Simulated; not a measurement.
# ZrCo3B2: do energies and stresses tell the same story?

Level of theory: DFT PBE, scalar-relativistic, plane waves, PAW.

Plane waves to 420 eV, a k mesh through Γ of 9×9×12 on the computed 6-atom cell and Gaussian smearing (0.10 eV); no spin polarisation.

Relaxed cell: P6/mmm, a = 4.849 Å, b = 4.849 Å, c = 3.049 Å, α = 90.00°, β = 90.00°, γ = 120.00°, 6 atoms in the primitive cell. Whether it is the stable form of this composition wasn't checked.

Energies at zero smearing and pressures from the stress tensor, at volumes with shape and atoms relaxed:
| V (Å³/atom) | E − E(first) (meV/atom) | P (GPa) |
| --- | --- | --- |
| 9.104 | 0.00 | 41.22 |
| 9.414 | -67.16 | 28.38 |
| 9.725 | -111.25 | 17.40 |
| 10.035 | -135.62 | 8.01 |
| 10.346 | -143.13 | 0.00 |
| 10.656 | -136.27 | -6.85 |
| 10.966 | -117.13 | -12.70 |
| 11.380 | -75.57 | -19.18 |

Task: Check P = −dE/dV between neighbouring volumes, and get the bulk modulus from the pressures alone.

Result: With 1 eV/Å³ = 160.2 GPa:
```json
{"middle V (Å³/atom)": "9.259", "−ΔE/ΔV (GPa)": "34.672", "mean P (GPa)": "34.799"}
{"middle V (Å³/atom)": "9.570", "−ΔE/ΔV (GPa)": "22.758", "mean P (GPa)": "22.885"}
{"middle V (Å³/atom)": "9.880", "−ΔE/ΔV (GPa)": "12.578", "mean P (GPa)": "12.705"}
{"middle V (Å³/atom)": "10.190", "−ΔE/ΔV (GPa)": "3.879", "mean P (GPa)": "4.005"}
{"middle V (Å³/atom)": "10.501", "−ΔE/ΔV (GPa)": "-3.542", "mean P (GPa)": "-3.427"}
{"middle V (Å³/atom)": "10.811", "−ΔE/ΔV (GPa)": "-9.882", "mean P (GPa)": "-9.775"}
{"middle V (Å³/atom)": "11.173", "−ΔE/ΔV (GPa)": "-16.090", "mean P (GPa)": "-15.939"}
```

The two differ by 0.15 GPa at most. The mean of two end pressures misses the average over a step by about ΔV² P″/12, up to 0.17 GPa here; with that taken off 0.04 GPa remains. The stress is the derivative of the free energy, not of the energy at zero smearing, and with free energies 0.00 GPa remains. Around V = 10.346 Å³/atom, the two neighbours give B = −V ΔP/ΔV = 10.346 × 14.87 / 0.621 = 247.8 GPa, against B0 = 246.8 GPa from the Birch–Murnaghan fit of the energies.

A ferromagnetic start lost its moments in a first run, so spin was left out; other magnetic orders weren't tried.

Wall-clock times with 6 atoms in the input, where recorded: PBE fixed-volume relaxation (7 runs), 29 to 50 s each; PBE cell relaxation, 77 s; PBE single point, 98 s. They ran on one thread (processor not recorded). Launch command: `dft run input.yaml --threads 1 --pin off --max-ram 2560MiB --backend cpu --events-out ev --progress --plain --runs-dir out`. The times give a sense of scale, and aren't a controlled comparison. The program was a development build.
